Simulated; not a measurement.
# MoSeS: band structure with PBEsol

Aim: the band structure of MoSeS with PBEsol.

All numbers are computed with an electronic-structure code; they aren't measurements. Logs are shortened: lines on timing, memory, paths and dates and some standing lists are left out, and cuts for length are marked.

**1. The slab as given**

The cell holds a slab with vacuum, 6 atoms: a = 3.250 Å, b = 3.250 Å, c = 22.182 Å, α = 90.00°, β = 90.00°, γ = 120.00°.

**2. Band structure, PBEsol**

File input.yaml:

```yaml
crystal:
  lattice:
    - [3.2498074647, 0.0, 0.0]
    - [-1.6249037323, 2.8144158218, 0.0]
    - [0.0, 0.0, 22.1820353282]
  atoms:
    - { symbol: Mo, position: [0.6666666667, 0.3333333333, 0.4502804] }
    - { symbol: Mo, position: [0.3333333333, 0.6666666667, 0.15159088] }
    - { symbol: Se, position: [0.3333333333, 0.6666666667, 0.3745676] }
    - { symbol: Se, position: [0.3333333333, 0.6666666667, 0.52593652] }
    - { symbol: S, position: [0.6666666667, 0.3333333333, 0.22068462] }
    - { symbol: S, position: [0.6666666667, 0.3333333333, 0.08254398] }
hamiltonian:
  xc: pbesol
  pseudopotentials: { kind: paw }
kpoints:
  mp_grid: { grid: [9, 9, 2] }
  band_path:
    path:
      - [[0.0, 0.0, 0.0], [0.5, 0.0, 0.0], [0.3333333333, 0.3333333333, 0.0], [0.0, 0.0, 0.0], [0.0, 0.0, 0.5], [0.5, 0.0, 0.5], [0.3333333333, 0.3333333333, 0.5], [0.0, 0.0, 0.5]]
      - [[0.5, 0.0, 0.5], [0.5, 0.0, 0.0]]
      - [[0.3333333333, 0.3333333333, 0.0], [0.3333333333, 0.3333333333, 0.5]]
    npoints: 14
scf:
  occupations: { method: fermi_dirac, width: 0.05 }
  n_extra_bands: 15
output:
  forces: true
  stress: true
  eigenvalues: true
  fatbands: true
  write_density: true
  write_potential: true
  elf: true
  volumetric_format: npy
```

Potentials or basis: built-in PAW.

Command:

```console
$ dft run input.yaml --threads 2 --pin off --max-ram 5632MiB --backend cpu --events-out ev --progress --plain --runs-dir out
```

The log of the run:

```text
Warning: RAYON_NUM_THREADS=2 ignored (pool sized by the plan → 2); use --threads N
scf.n_extra_bands = 15 over 36 filled bands (N_el = 72.0): the run solves 51 bands
Engine: dft, aarch64-unknown-linux-gnu
Pseudopotentials: kind: paw
Pseudopotential: Mo, paw, valence charge 14, recommended cutoff 420 eV (normal), Mo.paw
Pseudopotential: Se, paw, valence charge 16, recommended cutoff 420 eV (normal), Se.paw
Pseudopotential: S, paw, valence charge 6, recommended cutoff 420 eV (normal), S.paw
Functional definition: PBEsol
  exchange = pbesol_x
  correlation = pbesol_c
Crystal: 6 atoms, lattice volume = 202.884 Å³
Basis set: ecut = 420 eV, 4035 PW (Γ), exchange–correlation on 48×48×300 points (8 copies of the dense FFT grid, shifted against one another)
Bands: 51, of which v1, the nominal top of the filled ones, is band 36 counted from 1 (35 counted from 0)
Symmetry: 6 space group operations
Space group: P3m1 (ITA 156), of the structure as read, at distance tolerance 5.9e-5 Å
k-points: 24 of 162 (time reversal used)
Non-local potential: Mo, projectors of the file, l = 0: 3, l = 1: 2, l = 2: 2, l = 3: 1
Non-local potential: Se, projectors of the file, l = 0: 2, l = 1: 2, l = 2: 3, l = 3: 1
Non-local potential: S, projectors of the file, l = 0: 2, l = 1: 2, l = 2: 2
PAW form: soft (Blöchl's): semilocal exchange-correlation on the pseudo side does not see the compensation charge
PAW frozen core: Mo, regenerated for the run's functional, and the local potential with it (the file was generated under x = pbe(κ = 0.804, μ = 0.2195149727645171), c = pbe(β = 0.06672455060314922))
PAW frozen core: Se, regenerated for the run's functional, and the local potential with it (the file was generated under x = pbe(κ = 0.804, μ = 0.2195149727645171), c = pbe(β = 0.06672455060314922))
PAW frozen core: S, regenerated for the run's functional, and the local potential with it (the file was generated under x = pbe(κ = 0.804, μ = 0.2195149727645171), c = pbe(β = 0.06672455060314922))
PAW one-centre angular grid: Mo, 590 points (default); XC on 64 Gauss nodes
PAW one-centre angular grid: Se, 590 points (default); XC on 64 Gauss nodes
PAW one-centre angular grid: S, 110 points (default); XC on 64 Gauss nodes
Initial density: superposition of atomic densities (neutral atoms: chi_scale 0, normalization atom), corrected by the library's trained network
Initial wavefunctions: pseudopotential atomic-orbital guess
Functional: x = pbesol(κ = 0.804, μ = 0.12345679012345678), c = pbesol(β = 0.046)
SCF iter   1: F=—  HF=-22418.060676 eV  |F-HF|=—  |Δ(HF+E_count)|=         —  Δρ=5.05e-3  dr2=9.27e-2  ethr=1.77e-3  ⟨swp⟩=8.8  Hψ=5795  notcnv=0  defer=52
preconditioner: auto → Resta (q_TF=auto, 2.296 Å⁻¹)  ε∞=3.4  [insulator: Δε(μ)=0.815 eV  Ē_g=10.132 eV  σ=0.050 eV  W_gap=1.00  n_scr=34 (ndim 8)  ℏωp=15.6 eV  f_vac=0.423  D(μ)=0.00/eV (n_scr^D=0)  ε∞_Penn≈3.4  vacuum switching on, ρ_ref=7.4e-3 e/Å³]
SCF iter   2: F=—  HF=-22418.062767 eV  |F-HF|=—  |Δ(HF+E_count)|=   2.09e-3  Δρ=3.04e-3  dr2=5.91e-2  ethr=1.29e-4  ⟨swp⟩=2.6  Hψ=1962  notcnv=0  defer=164
SCF iter   3: F=—  HF=-22418.058826 eV  |F-HF|=—  |Δ(HF+E_count)|=   3.94e-3  Δρ=1.85e-3  dr2=5.18e-3  ethr=8.21e-5  ⟨swp⟩=2.0  Hψ=1390  notcnv=0  defer=164
SCF iter   4: F=—  HF=-22418.060451 eV  |F-HF|=—  |Δ(HF+E_count)|=   1.63e-3  Δρ=6.72e-4  dr2=2.38e-3  ethr=7.19e-6  ⟨swp⟩=2.0  Hψ=1498  notcnv=0  defer=164
SCF iter   5: F=—  HF=-22418.060310 eV  |F-HF|=—  |Δ(HF+E_count)|=   1.41e-4  Δρ=2.23e-4  dr2=8.24e-5  ethr=3.31e-6  ⟨swp⟩=2.0  Hψ=1173  notcnv=0  defer=164
SCF iter   6: F=—  HF=-22418.060183 eV  |F-HF|=—  |Δ(HF+E_count)|=   1.27e-4  Δρ=6.78e-5  dr2=2.07e-5  ethr=1.14e-7  ⟨swp⟩=2.6  Hψ=1981  notcnv=0  defer=164
SCF iter   7: F=—  HF=-22418.060185 eV  |F-HF|=—  |Δ(HF+E_count)|=   2.04e-6  Δρ=4.32e-5  dr2=9.72e-6  ethr=2.88e-8  ⟨swp⟩=2.0  Hψ=1334  notcnv=0  defer=164
SCF iter   8: F=—  HF=-22418.060185 eV  |F-HF|=—  |Δ(HF+E_count)|=   5.29e-7  Δρ=2.05e-5  dr2=8.41e-7  ethr=1.35e-8  ⟨swp⟩=2.0  Hψ=1209  notcnv=0  defer=164
SCF iter   9: F=—  HF=-22418.060185 eV  |F-HF|=—  |Δ(HF+E_count)|=   6.15e-7  Δρ=1.27e-5  dr2=8.47e-7  ethr=1.17e-9  ⟨swp⟩=2.0  Hψ=1584  notcnv=0  defer=164
SCF iter  10: F=-22418.060185 eV  HF=-22418.060185 eV  |F-HF|=1.56e-8  |Δ(HF+E_count)|=   8.26e-8  Δρ=3.27e-6  dr2=3.07e-8  ethr=1.39e-10  ⟨swp⟩=19.9  Hψ=10119  notcnv=0
SCF 1 converged in 10 iterations: F = -22418.060185 eV  dr2 = 3.07e-8
NSCF: frozen V_eff on 129 k-points
WARN: The output density's exchange-correlation potential varies sharply where the density is thin. Do not read a vacuum level from v_tot or v_xc, or from such a field of the output density. On a cell that repeats whose density bears no net charge and no dipole along the vacuum's axis use v_es (v_loc + v_h of the components); under efield.dipole_correction with no amplitude use v_es + v_field, which holds any external_charges[].barrier, or the levels of the report's work_function block, which leave it out; under a non-zero efield.amplitude the vacuum is tilted and has no level; on a cell that repeats and bears such a dipole with no correction it is tilted too, and efield.dipole_correction with no amplitude gives each side of its ramp a level where efield: is served; in a cell that repeats whose density bears a net charge (total_charge, or a fill off its count) it is curved and has none; of a slab under crystal.periodic whose density bears no net charge use v_es, which has a level on each side, short of where the two are joined; of another it falls or rises all the way out and has none; of a slab beside external_charges read slab_vacuum_level instead, which it has where they leave it neutral. The grid or the basis barely resolves most such structure, and the values can differ between equally converged runs; as a rule a tighter scf.convergence.dr2_threshold does not remove it. Where the density itself ripples (under the LDA too) a higher basis.ecutwfc lessens it. The files hold the spikes' plane waves up to the density's cutoff. Files: v_tot_of_output_density and the like, and their columns of v_z.tsv (output.write_potential); v_xc_of_output_density and the like, and their columns of v_comp_z.tsv (output.write_potential_components). Measured: with its Gaussian average of σ = 0.25 Å subtracted twice, the exchange-correlation potential is over 0.1 eV at 486 of the grid points where the equally averaged density (valence and model cores) is under 1e-3 e/Å³, and 0.634 eV at the most among them, at an averaged density of 8.9e-8 e/Å³. The input density's (outcome.potential() and, of a run that writes arrays, v_tot and v_xc) is over 0.1 eV, so measured, at 1 points of its own thin density, 0.103 eV at the most. See output.write_potential in the manual, Limitations
SCF converged after 10 iterations
Free energy (F): -22418.060185 eV
Harris-Foulkes:  -22418.060185 eV  (|F-HF|=1.56e-8)
Internal energy: -22418.060147 eV  (E = F + TS)
E sigma→0 (E₀):  -22418.060166 eV
Entropy (-TS):   -0.000038 eV (-0.006 meV/atom)
Fermi energy:    4.432072 eV
--- Per-component energies (eV) ---
  E_band       = -1512.789518
  E_kinetic    = 1332.757487
  E_local      = -50077.540319  (includes V_loc(G=0)·N_el)
  E_nonlocal   = -838.703802
  E_hartree    = 24381.895251
  E_xc         = -764.286070
  E_vxc        = -828.576700  (∫ρ·V_xc dr)
  E_paw        = -11191.511585  (= ΣΔE_a)
  E_vpaw       = 135.485120  (= ΣTr[D̂ρ^β])
  E_aug_tail   = -0.001122  (compensation charges beyond the density's cutoff)
  E_ewald      = 14736.770615
  E_core_change = 2.559398  (= ΣΔE_core)
  E_smearing   = -0.000038  (= −TS)
  E_closure    = -0.000000  (closes the sum)
  Σ components = -22418.060185   (vs F -22418.060185, Δ=0.00e0)
--- Forces (eV/Å), atoms counted from 1 ---
  atom   1  Mo     0.00000000    -0.00000000    -0.00488472
  atom   2  Mo    -0.00000000    -0.00000000    -0.00340063
  atom   3  Se    -0.00000000     0.00000000     0.12046366
  atom   4  Se    -0.00000000     0.00000000    -0.14715259
  atom   5  S      0.00000000     0.00000000    -0.13985525
  atom   6  S      0.00000000     0.00000000     0.17477653
  max |Σ_I F_I| component: 5.30e-5 eV/Å
--- Stress (GPa, compression-positive) ---
       -2.292753       0.000000       0.000000
       -0.000000      -2.292753      -0.000000
        0.000000      -0.000000      -0.900421
  P = ⅓ Tr σ = -1.8286 GPa (-18.286 kbar)
--- Band table (eV; the first three rows and the last of 24) ---
  k-point 0: bands = ["-57.4110", "-56.6080", "-43.3435", "-43.3435", "-43.3357", "-43.3357", "-43.3046", "-43.3046", "-43.2942", "-43.2942", "-43.2893", "-43.2779", "-31.5424", "-31.4023", "-31.4023", "-30.8266", "-30.5841", "-30.5841", "-10.5371", "-10.3311", "-9.3392", "-9.1259", "-2.1416", "-1.4852", "0.6327", "0.6327", "1.5292", "1.7430", "1.7430", "2.0032", "2.0032", "2.3936", "3.0287", "3.0287", "3.4908", "3.9754", "6.0266", "6.0266", "6.3622", "6.3622", "7.1031", "7.1031", "7.3354", "7.3354", "8.8447", "9.0756", "9.3789", "10.1283", "10.9208", "11.9955", "12.2969"]
  k-point 1: bands = ["-57.4110", "-56.6080", "-43.3435", "-43.3435", "-43.3357", "-43.3357", "-43.3046", "-43.3046", "-43.2942", "-43.2942", "-43.2893", "-43.2779", "-31.5424", "-31.4023", "-31.4023", "-30.8266", "-30.5841", "-30.5841", "-10.5371", "-10.3311", "-9.3392", "-9.1259", "-2.1416", "-1.4852", "0.6327", "0.6327", "1.5292", "1.7430", "1.7430", "2.0032", "2.0032", "2.3936", "3.0287", "3.0287", "3.4908", "3.9754", "6.0266", "6.0266", "6.3622", "6.3622", "7.1031", "7.1031", "7.3354", "7.3354", "8.8876", "8.9974", "9.4160", "10.1444", "10.9014", "11.9936", "12.1728"]
  k-point 2: bands = ["-57.4076", "-56.6047", "-43.3435", "-43.3429", "-43.3357", "-43.3351", "-43.3047", "-43.3046", "-43.2944", "-43.2943", "-43.2890", "-43.2776", "-31.5353", "-31.4391", "-31.4107", "-30.8187", "-30.6204", "-30.5923", "-10.3697", "-10.1523", "-9.2403", "-9.0609", "-1.9549", "-1.2732", "0.2775", "0.8088", "0.9339", "1.4872", "1.5584", "1.6077", "2.1835", "2.4272", "2.7475", "3.1443", "3.4464", "3.7946", "5.8572", "6.0212", "6.1685", "6.3254", "6.6339", "6.6876", "7.0725", "7.3496", "9.1664", "9.4929", "9.9648", "10.7837", "11.3019", "12.4302", "12.7406"]
  k-point 23: bands = ["-57.3786", "-56.5761", "-43.3408", "-43.3404", "-43.3329", "-43.3325", "-43.3062", "-43.3055", "-43.2958", "-43.2951", "-43.2866", "-43.2751", "-31.6357", "-31.5964", "-31.4736", "-30.8131", "-30.7763", "-30.7499", "-8.6013", "-8.3861", "-8.0978", "-8.0684", "-1.8584", "-1.1511", "-1.0608", "-0.6397", "-0.5822", "-0.1376", "-0.0532", "0.5388", "0.7617", "0.9604", "1.4931", "1.8477", "3.3288", "4.0772", "4.7808", "5.7341", "6.3851", "6.7438", "6.8103", "7.2765", "7.9855", "8.6541", "10.1934", "10.9115", "10.9919", "11.0732", "12.9193", "12.9731", "14.1955"]
```

Run time: 85 s. Hardware: 2 threads of Arm Neoverse V1, shared host; peak memory 0.96 GiB.

Results:

| Item | Value |
| --- | --- |
| Free energy | -22418.0602 eV |
| Largest force | 0.175 eV/Å |
| Band gap on the k mesh | 0.70 eV, direct |
| Band gap along the path | 0.70 eV, direct |

Forces in eV/Å, atoms in the order of the input:
```
Mo   0.000  0.000 -0.005
Mo   0.000  0.000 -0.003
Se   0.000  0.000  0.120
Se   0.000  0.000 -0.147
S    0.000  0.000 -0.140
S    0.000  0.000  0.175
```

Levels at the corners of the path, in eV from the valence-band top:
| point | band 34 | band 35 | band 36 | band 37 | band 38 | band 39 |
| --- | --- | --- | --- | --- | --- | --- |
| Γ | -1.05 | -0.59 | -0.10 | 1.95 | 1.95 | 2.28 |
| M | -1.27 | -0.77 | -0.52 | 1.34 | 1.86 | 2.08 |
| K | -2.23 | -0.75 | 0.00 | 0.70 | 1.66 | 2.31 |
| Γ | -1.05 | -0.59 | -0.10 | 1.95 | 1.95 | 2.28 |
| A | -1.05 | -0.59 | -0.10 | 1.95 | 1.95 | 2.28 |
| L | -1.27 | -0.77 | -0.52 | 1.34 | 1.86 | 2.08 |
| H | -2.23 | -0.75 | 0.00 | 0.70 | 1.66 | 2.31 |
| A | -1.05 | -0.59 | -0.10 | 1.95 | 1.95 | 2.28 |
| L | -1.27 | -0.77 | -0.52 | 1.34 | 1.86 | 2.08 |
| M | -1.27 | -0.77 | -0.52 | 1.34 | 1.86 | 2.08 |
| K | -2.23 | -0.75 | 0.00 | 0.70 | 1.66 | 2.31 |
| H | -2.23 | -0.75 | 0.00 | 0.70 | 1.66 | 2.31 |

Caveat: the PAW data sets come from PBE, with cores solved anew for the run's functional, which leaves a small shift of forces and pressure. Expect the measured gap to be larger: semilocal functionals such as PBEsol lack the derivative discontinuity.
